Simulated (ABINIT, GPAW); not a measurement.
This is a calculation of SiGe for ABINIT 10.8.3 (patched build). Atoms were shifted at random by some hundredths of an Å from the given cell, which wasn't relaxed again for these runs. The cell comes from a database or a generator and needn't be the stable form of this composition.

The input run.abi:

```
pp_dirpath "./"
pseudos "Ge.upf, Si.upf"

acell 3*1.0
rprim
     7.3783436213     0.0000000000     0.0000000000
    -3.6891718106     6.3898330138     0.0000000000
     0.0000000000     0.0000000000    12.1902131594
ntypat 2
znucl 32 14
natom 4
typat 1 1 2 2
xcart
    -0.0700831969     4.2053855302    -0.0655102055
     3.6344798386     2.1006128745     6.1108685253
     0.0684931638     4.2990413127     4.5781320737
     3.8097597696     2.1709393766    10.6012798251
chkprim 0
chksymtnons 0
tolsym 1.0e-6

ecut 39.0

kptopt 1
ngkpt 8 8 4
nshiftk 1
shiftk 0.0 0.0 0.0

ixc -116133

nband 22
occopt 3
tsmear 0.00183747

nstep 100
tolvrs 1.0e-10

iomode 3
prtwf 0
prteig 0
prtebands 0
enunit 1
prtden 1
prtvha 1
prtvclmb 1
prtpot 1
prtelf 1
```

Potentials or basis: PseudoDojo NC SR PBEsol v0.4.1 standard.

Run with:

```bash
$ mpirun --bind-to none -np 4 abinit run.abi > log 2>&1
```

**Question.** Translate it to GPAW 26.7.0 (ASE script). Potentials or basis there: PAW data sets generated for this functional, cutoff 600 eV.

**Answer.** As run (cutoffs and basis follow the program's own potentials, and thresholds, step limits or extra output files can differ):

File run.py:

```python
from ase import Atoms
from ase.dft.bandgap import bandgap
from ase.io import write
from ase.units import GPa
from gpaw import GPAW, PW, setup_paths

setup_paths.insert(0, '.')

atoms = Atoms(['Ge', 'Ge', 'Si', 'Si'],
              cell=[[3.9044512986, 0.0, 0.0],
                    [-1.9522256493, 3.3813540124, 0.0],
                    [0.0, 0.0, 6.450783]],
              scaled_positions=[[0.31957, 0.658137, -0.005374],
                                [0.656959, 0.328743, 0.501293],
                                [0.34568, 0.672794, 0.375558],
                                [0.686218, 0.339749, 0.869655]],
              pbc=True)

calc = GPAW(mode=PW(600),
            xc='PBEsol',
            kpts={'size': (8, 8, 4), 'gamma': True},
            occupations={'name': 'fermi-dirac', 'width': 0.05},
            nbands=18,
            convergence={'density': 1e-05, 'energy': 1e-05},
            maxiter=150,
            txt='gpaw.txt')
atoms.calc = calc
energy = atoms.get_potential_energy()
forces = atoms.get_forces()
stress = atoms.get_stress()
calc.write('gs.gpw')
write('result.traj', atoms)
print(f'Energy: {energy:.6f} eV')
print('Forces (eV/A):')
print(forces.round(4))
print('Stress (GPa):', (stress / GPa).round(3))
print('Fermi level:', round(calc.get_fermi_level(), 4), 'eV')
print(f'Gap: {bandgap(calc)[0]:.4f} eV, direct: {bandgap(calc, direct=True)[0]:.4f} eV')
```

Potentials or basis: PAW data sets generated in the run's folder for this functional, pw.

Command:

```console
$ gpaw-setup -f PBEsol Ge Si
$ OMP_NUM_THREADS=1 python run.py
```

Both were run:

|  | ABINIT | GPAW |
| --- | --- | --- |
| Pressure | 0.1 GPa | 0.8 GPa |
| Largest force | 1.589 eV/Å | 1.646 eV/Å |
| Energy over the undisturbed cell | 32.1 meV/atom | 33.2 meV/atom |

The potentials hold 36 and 16 valence electrons a cell.

Pressure is positive in compression.

Wall-clock times with 4 atoms in the input: PBEsol single point in GPAW, 99 s on one thread of Arm Neoverse V2. The times give a sense of scale. The hosts were shared with other jobs, which can slow a run.
